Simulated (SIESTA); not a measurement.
# HgS under changes of volume

One of the cells (25.548 Å³/atom); the others are scaled copies at fixed shape and fractional positions:

```xyz
2
Lattice="0.0000 2.9452 2.9452 2.9452 0.0000 2.9452 2.9452 2.9452 0.0000" Properties=species:S:1:pos:R:3 pbc="T T T"
Hg    0.0000    0.0000    0.0000
S     4.4178    4.4178    4.4178
```

Measurements of this composition are mostly on another form, of space group No. 152.

| Property | Result |
| --- | --- |
| Program | SIESTA 5.4.2 |
| Functional | PBEsol |
| Potentials or basis | PseudoDojo 0.4 standard (PBEsol files) |
| Basis | DZP (energy shift 0.003 Ry; two zetas on semicore shells) |
| Grid cutoff | 800 Ry |
| Energy shift | 0.003 Ry |
| k mesh | 8 × 8 × 8 |
| Occupations | fermi-dirac, width 0.05 eV |
| Spin | no spin polarisation |

```tsv
volume (Å³/atom)	energy over the lowest point (meV/atom)	pressure (GPa)
23.544	38.49	6.6
24.045	?	?
24.546	9.15	3.0
25.548	0.00	0.0
26.049	1.78	-1.1
26.550	7.14	-2.3
```

Q: What does the run at 24.045 Å³/atom give?

A: Energy over the lowest point 20.94 meV/atom; pressure 4.6 GPa.

Worked out: A Birch-Murnaghan fit of order 3 (a polynomial in V^(-2/3)) to the other rows has its minimum at 25.57 Å³/atom with B0 = V·E''(V) = 66 GPa and B' = 4.5. It gives 21.01 meV/atom at 24.045 Å³/atom, against the run's 20.94, and -dE/dV = 4.7 GPa, against 4.6.

Energies are extrapolated to zero smearing.

Caveats: short orbitals over semicore shells can move pressures by several GPa; the basis of atomic orbitals isn't converged, which shifts pressures, moduli and gaps.

Cost: 6 timed runs behind this (PBEsol single point; inputs of 2 atoms) took 44 to 50 s of wall time each (median 47 s), on one thread of AMD EPYC 7571. Launch command of the longest: `siesta HgS.fdf > HgS.out 2>&1`. The hosts were shared, so the times are rough.
